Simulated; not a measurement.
MnPd:

```xyz
2
Lattice="2.8770 0.0000 0.0000 0.0000 2.8770 0.0000 0.0000 0.0000 3.5850" Properties=species:S:1:pos:R:3 pbc="T T T"
Pd    1.4385    1.4385    1.7925
Mn    0.0000    0.0000    0.0000
```

- Program: an electronic-structure code
- Task: relaxation of cell and atoms
- Functional: RPBE
- Dispersion: D3(BJ)
- Potentials or basis: built-in PAW
- Cutoff: 420 eV (not typed: the program's choice for these potentials)
- k mesh: 9 × 9 × 8
- Occupations: fermi-dirac, width 0.05 eV
- Spin: collinear spin, ferromagnetic start
- Starting moments: [0.0, 4.0] μB

At the start: volume 14.84 Å³/atom.

Task: Where does the relaxation end?

Result: It ends after 12 steps and the volume is 13.09 Å³/atom (-11.8 %); space group P4/mmm (No. 123, to 0.05 Å); moment 4.32 μB per cell.

Step by step:
| step | energy change (eV) | largest force (eV/Å) | volume (Å³) |
| --- | --- | --- | --- |
| 1 | 0.0000 | 0.0000 | 29.67 |
| 2 | -0.2651 | 0.0000 | 26.13 |
| 3 | -0.2703 | 0.0000 | 26.03 |
| 4 | -0.2757 | 0.0000 | 26.12 |
| 5 | -0.2759 | 0.0000 | 26.19 |
| 6 | -0.2760 | 0.0000 | 26.23 |
| 7 | -0.2763 | 0.0000 | 26.19 |
| 8 | -0.2766 | 0.0000 | 26.18 |
| 9 | -0.2766 | 0.0000 | 26.17 |
| 10 | -0.2735 | 0.0000 | 26.17 |
| 11 | -0.2735 | 0.0000 | 26.17 |
| 12 | -0.2735 | 0.0000 | 26.17 |

Final structure:
```yaml
crystal:
  lattice:
    - [2.82985, 0.00000, 0.00000]
    - [0.00000, 2.82985, 0.00000]
    - [0.00000, 0.00000, 3.26845]
  atoms:
    - { symbol: Pd, position: [0.50000, 0.50000, 0.50000] }
    - { symbol: Mn, position: [0.00000, 0.00000, 0.00000] }
```

Caveat: the plane-wave basis is chosen anew once the cell has moved, so the energies of steps on either side of that aren't comparable; the volume moved by -12 % from the deposited cell, more than functionals usually miss; pairwise dispersion overbinds metals, which lowers pressure and volume; the PAW data sets come from PBE, with cores solved anew for the run's functional, which leaves a small shift of forces and pressure.

Run time: the RPBE+D3(BJ) cell relaxation behind this (2 atoms in its input) took 26 s of wall time on 2 threads of AMD EPYC 9R14 (Zen 4), with a peak memory of 0.45 GiB. Launch command: `dft run input.yaml --threads 2 --pin off --max-ram 5632MiB --backend cpu --events-out ev --progress --plain --runs-dir out`. The host was shared, and the program was a development build.
